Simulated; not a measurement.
**Compressing SnIr: a fit and a missing row**

SnIr, P6_3/mmc, a = 4.033 Å, c = 5.659 Å. The structure is a COD entry; whether it is the stable form wasn't checked. The program: PBE, PAW, 420 eV, Γ-centred 12×12×8 mesh on 4 atoms, Gaussian smearing 0.10 eV; no spin polarisation. Shape and atoms are relaxed at each volume; pressure is positive in compression.

| V (Å³/atom) | P (GPa) |
| --- | --- |
| 17.538 | ? |
| 18.136 | 18.10 |
| 18.734 | 10.95 |
| 19.332 | 4.96 |
| 19.929 | -0.04 |
| 20.527 | -4.21 |
| 21.125 | -7.69 |
| 21.922 | -11.41 |

Q: Take V0 = 19.929 Å³/atom, count pressures from its P0 = -0.04 GPa, fit the third-order Birch–Murnaghan form to the other rows, and predict the missing pressure.

A: With the Eulerian strain f = ½[(V0/V)^(2/3) − 1] and y = (P − P0)/[3f(1 + 2f)^(5/2)], the form is the line y = B0 + 1.5 B0 (B0′ − 4) f. Rows (f, y): 0.03243, 159.3; 0.02104, 157.1; 0.01024, 154.7; -0.00976, 149.6; -0.01905, 147.5; -0.03078, 144.3. Means f = 0.0006867, y = 152.08; Σ(Δf)² = 0.003002, ΣΔfΔy = 0.7175; the slope is their ratio. y = 151.9 + 239.0 f GPa, so B0 = 151.9 GPa and B0′ = 4 + 2 × (239.0)/(3 × 151.9) = 5.05. At V = 17.538, f = 0.04447, y = 162.53 and P = 26.79 GPa. The run gave 26.63 GPa, so the fit is 0.16 GPa too high, a small miss on the scale of the series.

Spin–orbit coupling is left out, which can shift energies with elements as heavy as these.

Cost: 8 runs of about 3.9 core-minutes in all, on Intel Xeon 6975P-C (Granite Rapids) (shared hosts).